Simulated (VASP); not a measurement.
# CuCl2 (I4/mmm) in VASP: further runs, part 2 of 2

VASP 6.6.1. Earlier steps stand in the parts before.

## 4. Electric field gradients, PBE

The input, INCAR:

```
ALGO = Normal
EDIFF = 1E-8
ENCUT = 520
GGA = PE
ISIF = 2
ISMEAR = 0
LASPH = True
LCHARG = False
LEFG = True
LREAL = False
LWAVE = False
NELM = 100
PREC = Accurate
SIGMA = 0.02
```

The input, KPOINTS:

```
k-points
0
Gamma
  8 8 8
```

The input, POSCAR:

```
CuCl2
1.0
   -2.2548590000      2.2548590000      6.8599030000
    2.2548590000     -2.2548590000      6.8599030000
    2.2548590000      2.2548590000     -6.8599030000
Cu Cl
1 2
Direct
    0.0000000000      0.0000000000      0.0000000000
    0.0000000000      0.5000000000      0.5000000000
    0.5000000000      0.0000000000      0.5000000000
```

Potentials or basis: VASP PAW PBE potentials, release 64 (Cu, Cl).

Started as:

```console
$ cat potpaw_PBE.64/Cu/POTCAR potpaw_PBE.64/Cl/POTCAR > POTCAR
$ mpirun -np 1 vasp_std > vasp.out
```

OUTCAR:

```text
EDIFF = 1E-8
   ENCUT = 520
   GGA = PE
   ISIF = 2
   ISMEAR = 0
   LASPH = True
   LREAL = False
   NELM = 100
   PREC = Accurate

 ion  position               nearest neighbor table
   1  0.000  0.000  0.000-   2 2.25   3 2.25   2 2.25   3 2.25
   2  0.000  0.500  0.500-   1 2.25   1 2.25
   3  0.500  0.000  0.500-   1 2.25   1 2.25

  LATTYP: Found a body centered tetragonal cell.
 ALAT       =     4.5097180000
 C/A-ratio  =     3.0422758141

  Lattice vectors:

 A1 = (  -2.2548590000,   2.2548590000,   6.8599030000)
 A2 = (   2.2548590000,  -2.2548590000,   6.8599030000)
 A3 = (   2.2548590000,   2.2548590000,  -6.8599030000)

Analysis of symmetry for initial positions (statically):
=====================================================================
 Subroutine PRICEL returns:
 Original cell was already a primitive cell.

 Routine SETGRP: Setting up the symmetry group for a
 body centered tetragonal supercell.

 Subroutine GETGRP returns: Found 16 space group operations
 (whereof 16 operations were pure point group operations)
 out of a pool of 16 trial point group operations.

The static configuration has the point symmetry D_4h.

Analysis of symmetry for dynamics (positions and initial velocities):
=====================================================================
 Subroutine PRICEL returns:
 Original cell was already a primitive cell.

 Routine SETGRP: Setting up the symmetry group for a
[... 169 lines left out ...]
      4      -6.8403      2.00000
      5      -5.3918      2.00000
      6      -5.0151      2.00000
[... 433 lines left out ...]
      3      -8.4532      2.00000
      4      -7.1018      2.00000
      5      -6.4889      2.00000
      6      -5.5504      2.00000
[... 8 lines left out ...]
     15       3.8989      0.00000
     16       5.1405      0.00000

 [... further k-points ...]

------------------------ aborting loop because EDIFF is reached ----------------------------------------

  FORCE on cell =-STRESS in cart. coord.  units (eV):
  Direction    XX          YY          ZZ          XY          YZ          ZX
  --------------------------------------------------------------------------------------
  -------------------------------------------------------------------------------------
  Total        0.3869980      0.3869980     -0.0390079      0.0000000     -0.0000000      0.0000000
  in kB        4.4442916      4.4442916     -0.4479675      0.0000000     -0.0000000      0.0000000
  external PRESSURE =       2.8135386 kB  Pullay stress =       0.0000000 kB

 VOLUME and BASIS-vectors are now :
 -----------------------------------------------------------------------------
  energy-cutoff  :      520.00
  volume of cell :      139.51
      direct lattice vectors                 reciprocal lattice vectors
    -2.254859000  2.254859000  6.859903000     0.000000000  0.221743355  0.072887328
     2.254859000 -2.254859000  6.859903000     0.221743355  0.000000000  0.072887328
     2.254859000  2.254859000 -6.859903000     0.221743355  0.221743355  0.000000000

 POSITION                                       TOTAL-FORCE (eV/Angst)
 -----------------------------------------------------------------------------------
      0.00000      0.00000      0.00000        -0.000000      0.000000     -0.000000
      2.25486      0.00000      0.00000        -0.000000      0.000000      0.000000
      0.00000      2.25486      0.00000         0.000000     -0.000000     -0.000000
 -----------------------------------------------------------------------------------
    total drift:                               -0.000000      0.000000      0.000000

  FREE ENERGIE OF THE ION-ELECTRON SYSTEM (eV)
  ---------------------------------------------------
  free  energy   TOTEN  =        -8.3488877797 eV

  energy  without entropy=       -8.3476336404  energy(sigma->0) =       -8.34826071

 Electric field gradients (V/A^2)
---------------------------------------------------------------------
 ion       V_xx      V_yy      V_zz      V_xy      V_xz      V_yz
---------------------------------------------------------------------
   1      31.270    31.270   -62.540     0.003     0.003     0.003
   2     241.974  -103.161  -138.813    -0.000    -0.000    -0.001
   3    -103.161   241.974  -138.813    -0.000    -0.001    -0.000
---------------------------------------------------------------------

 Electric field gradients after diagonalization (V/A^2)
 (convention: |V_zz| > |V_xx| > |V_yy|)
----------------------------------------------------------------------
 ion       V_xx      V_yy      V_zz     asymmetry (V_yy - V_xx)/ V_zz
----------------------------------------------------------------------
   1      31.272    31.267   -62.540       0.000
   2    -138.813  -103.161   241.974       0.147
   3    -138.813  -103.161   241.974       0.147
----------------------------------------------------------------------

           NMR quadrupolar parameters

 Cq : quadrupolar parameter    Cq=e*Q*V_zz/h
 eta: asymmetry parameters     (V_yy - V_xx)/ V_zz
 Q  : nuclear electric quadrupole moment in mb (millibarn)
----------------------------------------------------------------------
 ion       Cq(MHz)       eta       Q (mb)
----------------------------------------------------------------------
   1      -0.151       0.000       1.000
   2       0.585       0.147       1.000
   3       0.585       0.147       1.000
----------------------------------------------------------------------
```

OSZICAR:

```text
N       E                     dE             d eps       ncg     rms          rms(c)
DAV:   1     0.205570131969E+03    0.20557E+03   -0.99095E+03  1888   0.133E+03
DAV:   2     0.189471366754E+02   -0.18662E+03   -0.17871E+03  2464   0.287E+02
DAV:   3    -0.918928756752E+01   -0.28136E+02   -0.27587E+02  2352   0.116E+02
DAV:   4    -0.106181307126E+02   -0.14288E+01   -0.14241E+01  2592   0.324E+01
[... 16 lines left out ...]
DAV:  21    -0.834888786030E+01    0.44980E-07   -0.26857E-07  2960   0.165E-02    0.928E-04
DAV:  22    -0.834888784426E+01    0.16048E-07   -0.45021E-08  2456   0.360E-03    0.103E-03
DAV:  23    -0.834888782574E+01    0.18521E-07   -0.73115E-09  1336   0.110E-03    0.803E-04
DAV:  24    -0.834888778829E+01    0.37450E-07   -0.78927E-09  1136   0.253E-03    0.205E-04
DAV:  25    -0.834888777969E+01    0.85911E-08   -0.46288E-09  1160   0.125E-03
   1 F= -.83488878E+01 E0= -.83482607E+01  d E =-.125414E-02
```

Results:

```
Free energy            : -8.3489 eV
Pressure               : 0.3 GPa
Band gap on the k mesh : none (metal or under the smearing width)
```

Levels at points of the mesh, in eV from the Fermi level:
```
           k point  band 11  band 12  band 13  band 14  band 15  band 16
(0.00, 0.00, 0.00)    -0.92    -0.60    -0.60     3.30     5.83     8.00
(0.50, 0.00, 0.00)    -0.47    -0.36    -0.27     6.54     6.62     8.10
(0.50, 0.50, 0.00)    -0.24     0.28     2.03     5.44     8.33     8.47
(0.50, 0.50, 0.50)    -0.92    -0.60    -0.60     3.38     6.13     7.40
```

Electric field gradients, principal values (V/Å²):
| atom | Vxx | Vyy | Vzz |
| --- | --- | --- | --- |
| 1 Cu | 31.267 | 31.272 | -62.540 |
| 2 Cl | -103.161 | -138.813 | 241.974 |
| 3 Cl | -103.161 | -138.813 | 241.974 |

Caveat: an odd number of electrons without spin polarisation forces a metal; a magnetic or distorted state may lie lower; the run has no spin polarisation; semilocal functionals often make such compounds metallic where correlation or magnetic order opens a gap, which also shifts bond lengths. With open d or f shells a metallic result of PBE can be an artefact of self-interaction; +U or a hybrid may open a gap.

## 5. Core levels, PBE

The input, INCAR:

```
SYSTEM = CuCl2
PREC     = Accurate       ! precision mode
ENCUT    = 520            ! plane-wave cutoff, eV
EDIFF    = 1E-7           ! SCF threshold, eV
ISMEAR   = 0              ! smearing method
SIGMA    = 0.02           ! smearing width, eV
LREAL    = .FALSE.        ! projectors in reciprocal space
LASPH    = .TRUE.         ! aspherical terms in the spheres
NELM     = 100            ! most SCF steps
ALGO     = Normal         ! electronic algorithm
ISIF     = 2              ! what is computed and relaxed
LWAVE    = .FALSE.        ! write WAVECAR
LCHARG   = .FALSE.        ! write CHGCAR
GGA      = PE             ! functional
ICORELEVEL= 1
```

The input, KPOINTS:

```
regular mesh
0
G
  8 8 8
  0 0 0
```

POSCAR is that of step 4.

Potentials or basis: VASP PAW PBE potentials, release 64 (Cu, Cl).

Started as:

```console
$ cat potpaw_PBE.64/Cu/POTCAR potpaw_PBE.64/Cl/POTCAR > POTCAR
$ mpirun -np 1 vasp_std > vasp.out
```

OUTCAR:

```text
SYSTEM = CuCl2
   PREC = Accurate
   ENCUT = 520
   EDIFF = 1E-7
   ISMEAR = 0
   LREAL = .FALSE.
   LASPH = .TRUE.
   NELM = 100
   ISIF = 2
   GGA = PE

 ion  position               nearest neighbor table
   1  0.000  0.000  0.000-   2 2.25   3 2.25   2 2.25   3 2.25
   2  0.000  0.500  0.500-   1 2.25   1 2.25
   3  0.500  0.000  0.500-   1 2.25   1 2.25

  LATTYP: Found a body centered tetragonal cell.
 ALAT       =     4.5097180000
 C/A-ratio  =     3.0422758141

  Lattice vectors:

[... 483 lines left out ...]

  FORCE on cell =-STRESS in cart. coord.  units (eV):
  Direction    XX          YY          ZZ          XY          YZ          ZX
  --------------------------------------------------------------------------------------
  -------------------------------------------------------------------------------------
  Total        0.3678758      0.3678758     -0.0581969      0.0000000      0.0000000      0.0000000
  in kB        4.2246922      4.2246922     -0.6683338      0.0000000      0.0000000      0.0000000
  external PRESSURE =       2.5936835 kB  Pullay stress =       0.0000000 kB

 VOLUME and BASIS-vectors are now :
 -----------------------------------------------------------------------------
  energy-cutoff  :      520.00
  volume of cell :      139.51
      direct lattice vectors                 reciprocal lattice vectors
    -2.254859000  2.254859000  6.859903000     0.000000000  0.221743355  0.072887328
     2.254859000 -2.254859000  6.859903000     0.221743355  0.000000000  0.072887328
     2.254859000  2.254859000 -6.859903000     0.221743355  0.221743355  0.000000000

 POSITION                                       TOTAL-FORCE (eV/Angst)
 -----------------------------------------------------------------------------------
      0.00000      0.00000      0.00000         0.000000      0.000000     -0.000000
      2.25486      0.00000      0.00000        -0.000000     -0.000000     -0.000000
      0.00000      2.25486      0.00000         0.000000     -0.000000      0.000000
 -----------------------------------------------------------------------------------
    total drift:                               -0.000000      0.000000      0.000000

  FREE ENERGIE OF THE ION-ELECTRON SYSTEM (eV)
  ---------------------------------------------------
  free  energy   TOTEN  =        -8.3488879081 eV

  energy  without entropy=       -8.3476359588  energy(sigma->0) =       -8.34826193
```

OSZICAR:

```text
N       E                     dE             d eps       ncg     rms          rms(c)
[... 12 lines left out ...]
DAV:  13    -0.834907789806E+01    0.11278E-03   -0.16167E-04  2480   0.180E-01    0.112E-01
DAV:  14    -0.834902827228E+01    0.49626E-04   -0.14964E-03  2360   0.150E+00    0.125E-01
DAV:  15    -0.834896461077E+01    0.63662E-04   -0.22772E-04  2800   0.248E-01    0.835E-02
DAV:  16    -0.834889012617E+01    0.74485E-04   -0.89256E-05  2632   0.352E-01    0.160E-02
DAV:  17    -0.834888848300E+01    0.16432E-05   -0.47523E-05  3080   0.178E-01    0.123E-02
DAV:  18    -0.834888744679E+01    0.10362E-05   -0.66433E-06  2912   0.627E-02    0.498E-03
DAV:  19    -0.834888793155E+01   -0.48476E-06   -0.71648E-07  2416   0.250E-02    0.596E-03
DAV:  20    -0.834888790809E+01    0.23462E-07   -0.59155E-07  2216   0.207E-02
   1 F= -.83488879E+01 E0= -.83482619E+01  d E =-.125195E-02
```

Results:

| Property | Result |
| --- | --- |
| Free energy | -8.3489 eV |
| Pressure | 0.3 GPa |
| Band gap on the k mesh | none (metal or under the smearing width) |

Levels at points of the mesh, in eV from the Fermi level:
```csv
k point,band 11,band 12,band 13,band 14,band 15,band 16
"(0.00, 0.00, 0.00)",-0.92,-0.60,-0.60,3.30,5.83,8.00
"(0.50, 0.00, 0.00)",-0.47,-0.36,-0.27,6.54,6.62,8.10
"(0.50, 0.50, 0.00)",-0.24,0.28,2.03,5.44,8.33,8.47
"(0.50, 0.50, 0.50)",-0.92,-0.60,-0.60,3.38,6.13,7.40
```

Core levels (eV, on the scale of the bands):
```tsv
atom	levels
1 Cu	1s -8850.5, 2s -1062.8, 2p -917.2, 3s -114.6, 3p -72.0
2 Cl	1s -2746.6, 2s -248.2, 2p -187.1
3 Cl	1s -2746.6, 2s -248.2, 2p -187.1
```

Caveat: an odd number of electrons without spin polarisation forces a metal; a magnetic or distorted state may lie lower; the run has no spin polarisation; semilocal functionals often make such compounds metallic where correlation or magnetic order opens a gap, which also shifts bond lengths. With open d or f shells a metallic result of PBE can be an artefact of self-interaction; +U or a hybrid may open a gap.

## 6. Overview

| task | k mesh for the DOS | occupations for the DOS | gap on the mesh (eV) | pressure (GPa) |
| --- | --- | --- | --- | --- |
| optical spectrum | - | - | none | 0.3 |
| density of states | 12 × 12 × 12 | tetrahedron | - | - |
| electric field gradients | - | - | none | 0.3 |
| core levels | - | - | none | 0.3 |

Alike in all rows: level PBE; potentials or basis VASP PAW PBE potentials, release 64 (Cu, Cl); no spin polarisation; cell as given; k mesh 8 × 8 × 8; cutoff (eV) 520; smearing gaussian 0.02 eV.

Every run on the cell as given and a fine mesh finds a metal.

Caveats: an odd number of electrons without spin polarisation forces a metal; a magnetic or distorted state may lie lower; the run has no spin polarisation; semilocal functionals often make such compounds metallic where correlation or magnetic order opens a gap, which also shifts bond lengths; spectra need much finer meshes, so this one isn't converged (some runs); independent-particle spectra lack excitons (some runs); the intraband (Drude) part of a metal's response may be missing (some runs).

Total energies depend on the potentials used, so only differences within one code and one set of settings carry meaning.
